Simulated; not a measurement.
All numbers below come from an electronic-structure code, DFT PBE, scalar-relativistic, plane waves, PAW. All cells share a 420 eV cutoff and Γ-centred k meshes spaced at most about 0.3 Å⁻¹ (about 0.25 or finer for metals, 2π included). No spin polarisation.

These are static total energies at zero pressure.

Problem. Which of these relaxed structures of ZnAs is the lowest in energy?
A.

```cif
data_structure
_symmetry_space_group_name_H-M 'Immm'
_symmetry_Int_Tables_number 71
_cell_length_a 3.7646
_cell_length_b 5.4355
_cell_length_c 7.5518
_cell_angle_alpha 90.000
_cell_angle_beta 90.000
_cell_angle_gamma 90.000
_cell_volume 154.53
loop_
_atom_site_label
_atom_site_type_symbol
_atom_site_symmetry_multiplicity
_atom_site_Wyckoff_symbol
_atom_site_fract_x
_atom_site_fract_y
_atom_site_fract_z
_atom_site_occupancy
Zn1 Zn 4 h 0.50000 0.74854 0.00000 1
As1 As 4 j 0.00000 0.50000 0.19745 1
```

B.

```cif
data_structure
_symmetry_space_group_name_H-M 'Pnma'
_symmetry_Int_Tables_number 62
_cell_length_a 5.3607
_cell_length_b 3.6343
_cell_length_c 7.6080
_cell_angle_alpha 90.000
_cell_angle_beta 90.000
_cell_angle_gamma 90.000
_cell_volume 148.22
loop_
_atom_site_label
_atom_site_type_symbol
_atom_site_symmetry_multiplicity
_atom_site_Wyckoff_symbol
_atom_site_fract_x
_atom_site_fract_y
_atom_site_fract_z
_atom_site_occupancy
Zn1 Zn 4 c 0.02097 0.75000 0.16592 1
As1 As 4 c 0.84775 0.75000 0.58630 1
```

C.

```cif
data_structure
_symmetry_space_group_name_H-M 'Pm-3m'
_symmetry_Int_Tables_number 221
_cell_length_a 3.2890
_cell_length_b 3.2890
_cell_length_c 3.2890
_cell_angle_alpha 90.000
_cell_angle_beta 90.000
_cell_angle_gamma 90.000
_cell_volume 35.58
loop_
_atom_site_label
_atom_site_type_symbol
_atom_site_symmetry_multiplicity
_atom_site_Wyckoff_symbol
_atom_site_fract_x
_atom_site_fract_y
_atom_site_fract_z
_atom_site_occupancy
Zn1 Zn 1 a 0.00000 0.00000 0.00000 1
As1 As 1 b 0.50000 0.50000 0.50000 1
```

Solution. B. The next of these, A, lies 116 meV/atom higher. Forms: B Pnma; A Immm; C caesium chloride type, Pm-3m. Counting As atoms around Zn (those within 1.25 times the shortest such distance or 1.15 times the sum of covalent radii, 1.27 where that leaves under three; the shortest distance is added where it exceeds 1.18 times the sum of covalent radii): B has Zn 5; A has Zn 6; C has Zn 8 from 2.8 Å. All come from invented guesses. The lowest form computed isn't among them: it has space group Pbca (No. 61), 20.1 Å³/atom, is reached from a measured cell (COD) and lies 197 meV/atom below the best shown. Even the lowest of the cells shown lies +0.07 eV/atom against the elements.

In Pm-3m an odd number of electrons in the primitive cell allows no gap without spin; a larger cell or a magnetic state could open one. Cells relaxed within their symmetry can be saddle points. Some candidate types were left out of the draw beforehand, so a known form may be missing.
